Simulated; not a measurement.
## Si₃Mo₅ at a changed volume: Electric field gradients

The cell is a COD entry, relaxed with PBE at fixed cell and then changed (volume scaled by 1.02, ions relaxed).

Space group I4/mcm (No. 140); a = 9.6837, c = 4.9325 Å.

| site | Wyckoff | site symmetry | x | y | z |
| --- | --- | --- | --- | --- | --- |
| Si1 | 4a | 422 | 0.0000 | 0.0000 | 0.2500 |
| Si3 | 8h | m.2m | 0.6672 | 0.1672 | 0.5000 |
| Mo7 | 4b | -42m | 0.5000 | 0.0000 | 0.7500 |
| Mo9 | 16k | m.. | 0.0767 | 0.2242 | 0.0000 |

One atom of each set is listed; the run and its k-mesh use a cell of 16 atoms with edges of 7.28, 7.28, 7.28 Å.

Method: Kohn–Sham DFT, PBE, plane waves and PAW, scalar-relativistic, 420 eV cutoff, Γ-centred 8×8×8 k-points, Fermi–Dirac smearing 0.05 eV.

Conventions: |V_zz| ≥ |V_yy| ≥ |V_xx|, η = (V_xx − V_yy)/V_zz, C_Q = eQV_zz/h.

⁹⁷Mo: I = 5/2, Q = 255.0 mb. Q values from Pyykkö, Mol. Phys. 116, 1328 (2018).

```json
{"site": "Si1", "atoms": "2", "first shell": "2 Si at 2.47 Å, 8 Mo at 2.60 Å", "V_xx, V_yy, V_zz (10²¹ V/m²)": "-1.69, -1.69, 3.38", "η": "0.00", "C_Q (MHz)": "–"}
{"site": "Si3", "atoms": "4", "first shell": "10 Mo at 2.54–2.82 Å", "V_xx, V_yy, V_zz (10²¹ V/m²)": "-1.31, -2.69, 4.00", "η": "0.34", "C_Q (MHz)": "–"}
{"site": "Mo7", "atoms": "2", "first shell": "10 Mo at 2.47–3.03 Å, 4 Si at 2.60 Å", "V_xx, V_yy, V_zz (10²¹ V/m²)": "-0.50, -0.50, 1.01", "η": "0.00", "C_Q (MHz)": "6.20"}
{"site": "Mo9", "atoms": "8", "first shell": "6 Si at 2.54–2.82 Å, 9 Mo at 2.73–3.24 Å", "V_xx, V_yy, V_zz (10²¹ V/m²)": "-0.59, -4.08, 4.67", "η": "0.75", "C_Q (MHz)": "28.8"}
```

An axis of threefold or higher order runs through Si1 and Mo7, so V_zz lies along it and η is zero.

Si has no stable isotope with a ground-state quadrupole moment in the table, so no C_Q is given.

With no gap above 0.1 eV, as in a metal, the gradients can converge slowly in k. Without spin–orbit coupling (the program notes it for Mo) the gradients can shift by some per cent, and by up to a factor of two, as the program warns.

The run behind this (16 atoms in its input) took 34 s of wall time on 4 threads of Intel Xeon Platinum 8375C (Ice Lake), with a peak memory of 1.7 GiB. Launch command: `dft run input.yaml --threads 4 --pin off --max-ram 8192MiB --backend cpu --events-out ev --progress --plain --runs-dir out`. The host was shared, so the time is rough. The program was a development build.
